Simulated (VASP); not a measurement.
# Mg3Sb2 (P-3m1) in VASP: notebook

Runs on Mg3Sb2. Level: PBE. Tasks: band structure.

All numbers are computed with VASP 6.6.1; they aren't measurements. Logs are shortened: lines on timing, memory, paths and dates and some standing lists are left out, and cuts for length are marked.

## Step 1: The structure

The structure is trigonal, space group P-3m1 (No. 164). The conventional cell has a = 4.582 Å, b = 4.582 Å, c = 7.244 Å, α = 90.00°, β = 90.00°, γ = 120.00°. Sb (site symmetry 3m) has 7 Mg at 2.82 to 3.15 Å as nearest neighbours. Mg (site symmetry -3m) is surrounded by 6 Sb at 3.15 Å. Mg (site symmetry 3m) has 4 Sb at 2.82 to 2.86 Å as nearest neighbours.

## Step 2: Band structure, PBE

Contents of POSCAR:

```
Mg3Sb2
1.0
    4.5820000000      0.0000000000      0.0000000000
   -2.2910000000      3.9681284001      0.0000000000
    0.0000000000      0.0000000000      7.2440000000
Sb Mg
2 3
Direct
    0.6666666667      0.3333333333      0.7650000000
    0.3333333333      0.6666666667      0.2350000000
    0.0000000000      0.0000000000      0.0000000000
    0.6666666667      0.3333333333      0.3700000000
    0.3333333333      0.6666666667      0.6300000000
```

Contents of INCAR.step1:

```
PREC = Accurate
ENCUT = 520
EDIFF = 1E-7
ISMEAR = -1
SIGMA = 0.05
LREAL = False
LASPH = True
NELM = 100
ALGO = Normal
ISIF = 2
LWAVE = False
LCHARG = True
GGA = PE
NBANDS = 16
```

Contents of KPOINTS.step1:

```
regular mesh
0
Gamma
  7 7 4
```

Contents of INCAR.step2:

```
PREC = Accurate
ENCUT = 520
EDIFF = 1E-7
ISMEAR = 0
SIGMA = 0.05
LREAL = False
LASPH = True
NELM = 100
ALGO = Normal
ISIF = 2
LWAVE = False
LCHARG = False
GGA = PE
NBANDS = 16
ICHARG = 11
```

Contents of KPOINTS.step2:

```
path GMKGALHA,LM,KH
15
line-mode
reciprocal
 0.0000000000  0.0000000000  0.0000000000  G
 0.5000000000  0.0000000000  0.0000000000  M

 0.5000000000  0.0000000000  0.0000000000  M
 0.3333333333  0.3333333333  0.0000000000  K

 0.3333333333  0.3333333333  0.0000000000  K
 0.0000000000  0.0000000000  0.0000000000  G

 0.0000000000  0.0000000000  0.0000000000  G
 0.0000000000  0.0000000000  0.5000000000  A

 0.0000000000  0.0000000000  0.5000000000  A
 0.5000000000  0.0000000000  0.5000000000  L

 0.5000000000  0.0000000000  0.5000000000  L
 0.3333333333  0.3333333333  0.5000000000  H

 0.3333333333  0.3333333333  0.5000000000  H
 0.0000000000  0.0000000000  0.5000000000  A

 0.5000000000  0.0000000000  0.5000000000  L
 0.5000000000  0.0000000000  0.0000000000  M

 0.3333333333  0.3333333333  0.0000000000  K
 0.3333333333  0.3333333333  0.5000000000  H
```

Potentials or basis: VASP PAW PBE potentials, release 54 (Sb, Mg).

Launch:

```sh
$ cat potpaw_PBE.54/Sb/POTCAR potpaw_PBE.54/Mg/POTCAR > POTCAR
$ cp INCAR.step1 INCAR
$ cp KPOINTS.step1 KPOINTS
$ mpirun -np 1 vasp_std > vasp.out
$ cp INCAR.step2 INCAR
$ cp KPOINTS.step2 KPOINTS
$ mpirun -np 1 vasp_std > vasp.out
```

OUTCAR:

```text
PREC = Accurate
   ENCUT = 520
   EDIFF = 1E-7
   ISMEAR = 0
   LREAL = False
   LASPH = True
   NELM = 100
   ISIF = 2
   GGA = PE
   ICHARG = 11

 ion  position               nearest neighbor table
   1  0.667  0.333  0.765-   5 2.82   5 2.82   5 2.82   4 2.86   3 3.15   3 3.15   3 3.15
   2  0.333  0.667  0.235-   4 2.82   4 2.82   4 2.82   5 2.86   3 3.15   3 3.15   3 3.15
   3  0.000  0.000  0.000-   1 3.15   2 3.15   2 3.15   1 3.15   1 3.15   2 3.15
   4  0.667  0.333  0.370-   2 2.82   2 2.82   2 2.82   1 2.86   5 3.25   5 3.25   5 3.25
   5  0.333  0.667  0.630-   1 2.82   1 2.82   1 2.82   2 2.86   4 3.25   4 3.25   4 3.25

  LATTYP: Found a hexagonal cell.
 ALAT       =     4.5820000000
 C/A-ratio  =     1.5809690092

  Lattice vectors:

 A1 = (   4.5820000000,   0.0000000000,   0.0000000000)
 A2 = (  -2.2910000000,   3.9681284001,   0.0000000000)
 A3 = (   0.0000000000,   0.0000000000,   7.2440000000)

Analysis of symmetry for initial positions (statically):
=====================================================================
 Subroutine PRICEL returns:
 Original cell was already a primitive cell.

 Routine SETGRP: Setting up the symmetry group for a
 hexagonal supercell.

 Subroutine GETGRP returns: Found 12 space group operations
 (whereof 12 operations were pure point group operations)
 out of a pool of 24 trial point group operations.

The static configuration has the point symmetry D_3d.

Analysis of symmetry for dynamics (positions and initial velocities):
=====================================================================
 Subroutine PRICEL returns:
 Original cell was already a primitive cell.

 Routine SETGRP: Setting up the symmetry group for a
 hexagonal supercell.

 Subroutine GETGRP returns: Found 12 space group operations
 (whereof 12 operations were pure point group operations)
 out of a pool of 24 trial point group operations.

The dynamic configuration has the point symmetry D_3d.

 Subroutine INISYM returns: Found 12 space group operations
 (whereof 12 operations are pure point group operations),
 and found     1 'primitive' translations

----------------------------------------------------------------------------------------

                                     Primitive cell

  volume of cell :     131.7101

  direct lattice vectors                    reciprocal lattice vectors
     4.582000000  0.000000000  0.000000000     0.218245308  0.126003987  0.000000000
    -2.291000000  3.968128400  0.000000000     0.000000000  0.252007974  0.000000000
     0.000000000  0.000000000  7.244000000     0.000000000  0.000000000  0.138045279

  length of vectors
     4.582000000  4.582000000  7.244000000     0.252007974  0.252007974  0.138045279

  position of ions in fractional coordinates (direct lattice)
     0.666666667  0.333333333  0.765000000
     0.333333333  0.666666667  0.235000000
     0.000000000  0.000000000  0.000000000
     0.666666667  0.333333333  0.370000000
     0.333333333  0.666666667  0.630000000

  ion indices of the primitive-cell ions
   primitive index   ion index
                 1           1
                 2           2
                 3           3
                 4           4
                 5           5

----------------------------------------------------------------------------------------

 KPOINTS: path GMKGALHA,LM,KH

Interpolating k-points between supplied coordinates.

 Line segments in fractional coordinates (reciprocal lattice):
    0.000000  0.000000  0.000000  ...  0.500000  0.000000  0.000000
    0.500000  0.000000  0.000000  ...  0.333333  0.333333  0.000000
    0.333333  0.333333  0.000000  ...  0.000000  0.000000  0.000000
    0.000000  0.000000  0.000000  ...  0.000000  0.000000  0.500000
    0.000000  0.000000  0.500000  ...  0.500000  0.000000  0.500000
    0.500000  0.000000  0.500000  ...  0.333333  0.333333  0.500000
    0.333333  0.333333  0.500000  ...  0.000000  0.000000  0.500000
    0.500000  0.000000  0.500000  ...  0.500000  0.000000  0.000000
    0.333333  0.333333  0.000000  ...  0.333333  0.333333  0.500000

 Generated    15 points on each line segment, for a total of    135 k-points:

 Following reciprocal coordinates:
            Coordinates               Weight
  0.000000  0.000000  0.000000      0.007407
  0.035714  0.000000  0.000000      0.007407
  0.071429  0.000000  0.000000      0.007407
  0.107143  0.000000  0.000000      0.007407
  0.142857  0.000000  0.000000      0.007407
  0.178571  0.000000  0.000000      0.007407
[... 16 lines left out ...]
  0.416667  0.166667  0.000000      0.007407
  0.404762  0.190476  0.000000      0.007407
 [... further k-points ...]
   k-points           NKPTS =    135   k-points in BZ     NKDIM =    135   number of bands    NBANDS=     16
   number of dos      NEDOS =    301   number of ions     NIONS =      5
   total plane-waves  NPLWV =  69984
   dimension x,y,z NGX =    36 NGY =   36 NGZ =   54
   dimension x,y,z NGXF=    72 NGYF=   72 NGZF=  108
   ions per type =               2   3
   NGX,Y,Z   is equivalent  to a cutoff of  13.06, 13.06, 12.39 a.u.
   NGXF,Y,Z  is equivalent  to a cutoff of  26.12, 26.12, 24.79 a.u.
 SYSTEM =  unknown system
   PREC   = accura    normal or accurate (medium, high low for compatibility)
   ISTART =      0    job   : 0-new  1-cont  2-samecut
   ICHARG =     11    charge: 1-file 2-atom 10-const
   ISPIN  =      1    spin polarized calculation?
   LNONCOLLINEAR =      F non collinear calculations
   LSORBIT =      F    spin-orbit coupling
   LASPH  =      T    aspherical Exc in radial PAW
   ENCUT  =  520.0 eV  38.22 Ry    6.18 a.u.   8.52  8.52 13.47*2*pi/ulx,y,z
   NELM   =    100;   NELMIN=  2; NELMDL=  0     # of ELM steps
   EDIFF  = 0.1E-06   stopping-criterion for ELM
   LREAL  =      F    real-space projection
   EDIFFG = 0.1E-05   stopping-criterion for IOM
   NSW    =      0    number of steps for IOM
   IBRION =     -1    ionic relax: 0-MD 1-quasi-New 2-CG
   NFREE  =      0    steps in history (QN), initial steepest desc. (CG)
   ISIF   =      2    stress and relaxation
   ISYM   =      2    0-nonsym 1-usesym 2-fastsym
   POTIM  = 0.5000    time-step for ionic-motion
   TEBEG  =    0.0;   TEEND  =   0.0 temperature during run
   PSTRESS=    0.0 pullay stress
   NELECT =      16.0000    total number of electrons
   NUPDOWN=      -1.0000    fix difference up-down
   EMIN   =  10.00;   EMAX   =-10.00  energy-range for DOS
   EFERMI =   0.00;   METHOD = LEGACY
   ISMEAR =     0;   SIGMA  =   0.05  broadening in eV -4-tet -1-fermi 0-gaus
   EFERMI_NEDOS =   21; number of points for ismear=-14 and -15
   IALGO  =     38    algorithm
   IMIX   =      4    mixing-type and parameters
     AMIX     =   0.40;   BMIX     =  1.00
     AMIX_MAG =   1.60;   BMIX_MAG =  1.00
  volume/ion in A,a.u.               =      26.34       177.76
  Fermi-wavevector in a.u.,A,eV,Ry     =   0.810790  1.532171  8.944205  0.657381
  Thomas-Fermi vector in A             =   1.920030
   LORBIT       =      0    0 simple, 1 ext, 2 COOP (PROOUT), +10 PAW based schemes
   GGA     = PE    functional components
   LHFCALC =     F    Hartree Fock is set to
   AEXX    =    0.0000 exact exchange contribution
   IVDW    =     0    specifies the selected vdW correction
   LEPSILON=     F    determine dielectric tensor
   LRPA    =     F    only Hartree local field effects (RPA)
 non-spin polarized calculation
 Gauss-broadening in eV      SIGMA  =   0.05
  energy-cutoff  :      520.00
  volume of cell :      131.71
 maximum number of plane-waves:      3591
 NGX is ok and might be reduce to    36

 number of electron      15.9999999 magnetization

 Free energy of the ion-electron system (eV)
  ---------------------------------------------------
  ext. energy  EPLUGINS =         0.00000000
  ---------------------------------------------------
  free energy    TOTEN  =       -13.63057892 eV

  energy without entropy =      -13.63057767  energy(sigma->0) =      -13.63057830

 E-fermi :   4.4749     XC(G=0):  -8.7633

 val. band max:        4.3408090528   @ k =   0.0000   0.0000   0.0000
 cond. band min:       4.6075871458   @ k =   0.3333   0.3333   0.0000
 fundamental gap:      0.2667780930
 Fermi energy:         4.4748768283

 k-point     1 :       0.0000    0.0000    0.0000
  band No.  band energies     occupation
      1      -5.8631      2.00000
      2      -4.6477      2.00000
      3      -0.4912      2.00000
      4       3.3074      2.00000
      5       3.3074      2.00000
      6       4.0257      2.00000
[... 8 lines left out ...]
     15       8.5013      0.00000
     16       9.4456      0.00000

 k-point     2 :       0.0357    0.0000    0.0000
  band No.  band energies     occupation
      1      -5.8544      2.00000
      2      -4.6425      2.00000
      3      -0.4802      2.00000
      4       3.2028      2.00000
      5       3.2788      2.00000
      6       3.9110      2.00000
[... 8 lines left out ...]
     15       8.5140      0.00000
     16       9.3082      0.00000

 k-point     3 :       0.0714    0.0000    0.0000
  band No.  band energies     occupation
      1      -5.8283      2.00000
      2      -4.6269      2.00000
      3      -0.4473      2.00000
      4       2.9359      2.00000
      5       3.2011      2.00000
      6       3.6413      2.00000
[... 8 lines left out ...]
     15       8.5303      0.00000
     16       8.9995      0.00000
[... 362 lines left out ...]
 k-point    23 :       0.4167    0.1667    0.0000
  band No.  band energies     occupation
      1      -4.6944      2.00000
      2      -4.3716      2.00000
      3      -0.0680      2.00000
      4       0.7682      2.00000
      5       1.3053      2.00000
      6       1.3709      2.00000
[... 8 lines left out ...]
     15      10.0500      0.00000
     16      10.5260      0.00000

 k-point    24 :       0.4048    0.1905    0.0000
  band No.  band energies     occupation
      1      -4.6676      2.00000
      2      -4.3752      2.00000
      3      -0.0291      2.00000
      4       0.7971      2.00000
      5       1.1678      2.00000
      6       1.4226      2.00000
[... 8 lines left out ...]
     15      10.0469      0.00000
     16      10.4249      0.00000

 [... further k-points ...]

------------------------ aborting loop because EDIFF is reached ----------------------------------------

  FORCE on cell =-STRESS in cart. coord.  units (eV):
  Direction    XX          YY          ZZ          XY          YZ          ZX
  --------------------------------------------------------------------------------------
  -------------------------------------------------------------------------------------
  Total        3.1020396      3.1020396      1.8622182     -0.0000000      0.0000000      0.0000000
  in kB       37.7345072     37.7345072     22.6528011     -0.0000000      0.0000000      0.0000000
  external PRESSURE =      32.7072719 kB  Pullay stress =       0.0000000 kB

 VOLUME and BASIS-vectors are now :
 -----------------------------------------------------------------------------
  energy-cutoff  :      520.00
  volume of cell :      131.71
      direct lattice vectors                 reciprocal lattice vectors
     4.582000000  0.000000000  0.000000000     0.218245308  0.126003987  0.000000000
    -2.291000000  3.968128400  0.000000000     0.000000000  0.252007974  0.000000000
     0.000000000  0.000000000  7.244000000     0.000000000  0.000000000  0.138045279

 POSITION                                       TOTAL-FORCE (eV/Angst)
 -----------------------------------------------------------------------------------
      2.29100      1.32271      5.54166        -0.000000     -0.000000      0.328347
     -0.00000      2.64542      1.70234         0.000000      0.000000     -0.328347
      0.00000      0.00000      0.00000         0.000000      0.000000      0.000000
      2.29100      1.32271      2.68028         0.000000      0.000000     -0.135095
     -0.00000      2.64542      4.56372         0.000000      0.000000      0.135095
 -----------------------------------------------------------------------------------
    total drift:                               -0.000000      0.000000      0.000000

  FREE ENERGIE OF THE ION-ELECTRON SYSTEM (eV)
  ---------------------------------------------------
  free  energy   TOTEN  =       -13.6305789220 eV

  energy  without entropy=      -13.6305776693  energy(sigma->0) =      -13.63057830
```

Wall time 1.8 min (1 thread of Intel Xeon 6975P-C (Granite Rapids), shared host); peak memory 0.44 GiB.

What came out:

```yaml
Band_gap_on_the_k_mesh: 0.34 eV, indirect (least direct gap 1.17 eV)
Band_gap_along_the_path: 0.27 eV, indirect (least direct gap 1.17 eV)
```

Levels at the corners of the path, in eV from the valence-band top:
| point | band 4 | band 5 | band 6 | band 7 | band 8 | band 9 | band 10 | band 11 | band 12 | band 13 |
| --- | --- | --- | --- | --- | --- | --- | --- | --- | --- | --- |
| Γ | -1.03 | -1.03 | -0.32 | -0.32 | 0.00 | 1.17 | 1.34 | 3.14 | 3.14 | 4.07 |
| M | -3.69 | -3.14 | -2.21 | -2.17 | -0.82 | 0.54 | 2.06 | 2.13 | 2.89 | 5.28 |
| M | -3.69 | -3.14 | -2.21 | -2.17 | -0.82 | 0.54 | 2.06 | 2.13 | 2.89 | 5.28 |
| K | -3.52 | -3.52 | -2.47 | -2.47 | -2.43 | 0.27 | 4.24 | 4.50 | 4.50 | 5.04 |
| K | -3.52 | -3.52 | -2.47 | -2.47 | -2.43 | 0.27 | 4.24 | 4.50 | 4.50 | 5.04 |
| Γ | -1.03 | -1.03 | -0.32 | -0.32 | 0.00 | 1.17 | 1.34 | 3.14 | 3.14 | 4.07 |
| Γ | -1.03 | -1.03 | -0.32 | -0.32 | 0.00 | 1.17 | 1.34 | 3.14 | 3.14 | 4.07 |
| A | -2.94 | -0.77 | -0.77 | -0.60 | -0.60 | 1.87 | 1.96 | 2.83 | 2.83 | 3.59 |
| A | -2.94 | -0.77 | -0.77 | -0.60 | -0.60 | 1.87 | 1.96 | 2.83 | 2.83 | 3.59 |
| L | -4.52 | -1.68 | -1.65 | -1.61 | -1.47 | 0.49 | 1.42 | 1.83 | 2.39 | 4.69 |
| L | -4.52 | -1.68 | -1.65 | -1.61 | -1.47 | 0.49 | 1.42 | 1.83 | 2.39 | 4.69 |
| H | -4.21 | -3.81 | -3.31 | -0.94 | -0.94 | 1.94 | 1.94 | 2.47 | 2.65 | 4.80 |
| H | -4.21 | -3.81 | -3.31 | -0.94 | -0.94 | 1.94 | 1.94 | 2.47 | 2.65 | 4.80 |
| A | -2.94 | -0.77 | -0.77 | -0.60 | -0.60 | 1.87 | 1.96 | 2.83 | 2.83 | 3.59 |
| L | -4.52 | -1.68 | -1.65 | -1.61 | -1.47 | 0.49 | 1.42 | 1.83 | 2.39 | 4.69 |
| M | -3.69 | -3.14 | -2.21 | -2.17 | -0.82 | 0.54 | 2.06 | 2.13 | 2.89 | 5.28 |
| K | -3.52 | -3.52 | -2.47 | -2.47 | -2.43 | 0.27 | 4.24 | 4.50 | 4.50 | 5.04 |
| H | -4.21 | -3.81 | -3.31 | -0.94 | -0.94 | 1.94 | 1.94 | 2.47 | 2.65 | 4.80 |

Caveat: the log is that of the step along the path at fixed density, whose energy, stress, charges and moments have no meaning; spin-orbit coupling is left out, which moves the levels of the heavy elements.

[end of part 1 of 2]
